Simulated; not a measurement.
Crystal: Si.

```
CELL_PARAMETERS angstrom
0.00000 2.72185 2.72185
2.72185 0.00000 2.72185
2.72185 2.72185 0.00000
ATOMIC_POSITIONS crystal
Si 0.50000 0.50000 0.50000
Si 0.75000 0.75000 0.75000
```

* Program: an electronic-structure code
* Task: relaxation of cell and atoms
* Functional: SVWN5
* Potentials or basis: built-in PAW
* Cutoff: 420 eV (not typed: the program's choice for these potentials)
* k mesh: 8 × 8 × 8
* Occupations: fermi-dirac, width 0.05 eV
* Spin: no spin polarisation

At the start: volume 20.16 Å³/atom.

Where does the relaxation end?

It ends after 4 steps and the volume is 19.69 Å³/atom (-2.4 %); space group Fd-3m (No. 227, to 0.05 Å).

Step by step:
```csv
step,energy change (eV),largest force (eV/Å),volume (Å³)
1,0.0000,0.0000,40.33
2,-0.0063,0.0000,39.61
3,-0.0068,0.0000,39.38
4,-0.0065,0.0000,39.38
```

Final structure:
```
Si
1.0
     0.00000    2.70034    2.70034
     2.70034    0.00000    2.70034
     2.70034    2.70034    0.00000
Si
2
Direct
  0.50000 0.50000 0.50000
  0.75000 0.75000 0.75000
```

Caveat: the plane-wave basis is chosen anew once the cell has moved, so the energies of steps on either side of that aren't comparable; the PAW data sets come from PBE, with cores solved anew for the run's functional, which leaves a small shift of forces and pressure.

The SVWN5 cell relaxation behind this (2 atoms in its input) took 1.5 s (wall time) on 2 threads of Arm Neoverse V1, with a peak memory of 0.27 GiB. Launch command: `dft run input.yaml --threads 2 --pin off --max-ram 5120MiB --backend cpu --events-out ev --progress --plain --runs-dir out`. The host was shared, so the time is rough. The program was a development build.
